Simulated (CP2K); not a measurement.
Runs of CP2K 2026.2 on RbAu. It takes space group Pm-3m (No. 221, cubic). Conventional cell: a = 4.098 Å, b = 4.098 Å, c = 4.098 Å, α = 90.00°, β = 90.00°, γ = 90.00°. Au (site symmetry m-3m) is surrounded by 8 Rb at 3.55 Å. Rb (site symmetry m-3m) has 8 Au at 3.55 Å as nearest neighbours. 

| level | potentials or basis | smearing | EPS_DEFAULT | NGRIDS | points a segment of the path (NPOINTS) | bands added on the path | CUTOFF of the grids | pressure (GPa) |
| --- | --- | --- | --- | --- | --- | --- | --- | --- |
| LDA | GTH_POTENTIALS Au GTH-PADE-q11, Rb GTH-PADE-q9; TZVP-MOLOPT-PBE-GTH basis | fermi-dirac 0.05 eV | 1.0E-9 | 5 | 10 | 4 | 500 Ry | -2.1 |
| r2SCAN | POTENTIAL_UZH Au GTH-SCAN-q11, Rb GTH-SCAN-q9; TZVP-MOLOPT-SCAN-GTH basis | fermi-dirac 0.05 eV | 1.0E-10 | 5 | 6 | 4 | 675 Ry | 0.2 |
| PBEsol | POTENTIAL_UZH Au GTH-PBE-q11, Rb GTH-PBE-q9; TZVP-MOLOPT-PBE-GTH basis | fermi-dirac 0.1 eV | 1.0E-9 | 4 | 8 | 6 | 500 Ry | (a) |
| PBE | POTENTIAL_UZH Au GTH-PBE-q11, Rb GTH-PBE-q9; TZVP-MOLOPT-PBE-GTH basis | fermi-dirac 0.05 eV | 1.0E-9 | 4 | 6 | 2 | 500 Ry | 1.3 |

Alike in all rows: task band structure; no spin polarisation; cell as given; k mesh 7 × 7 × 7.

**Question.** Estimate the missing entries.

**Answer.** (a) -0.4.

Caveats: the basis of atomic orbitals isn't converged, which shifts pressures, moduli and gaps; the potentials were made for another functional, which shifts forces and pressure (some runs).

Wall time of the runs with 2 atoms in the input: LDA band structure, 35 s; PBEsol band structure, 43 s; PBE band structure, 48 s; r2SCAN band structure, 76 s. They ran on one thread of Arm Neoverse V1. Launch command: `OMP_NUM_THREADS=1 cp2k.psmp -i rbau_bands.inp -o rbau_bands.out`. Each time covers all that its run computed. The hosts were shared with other jobs.
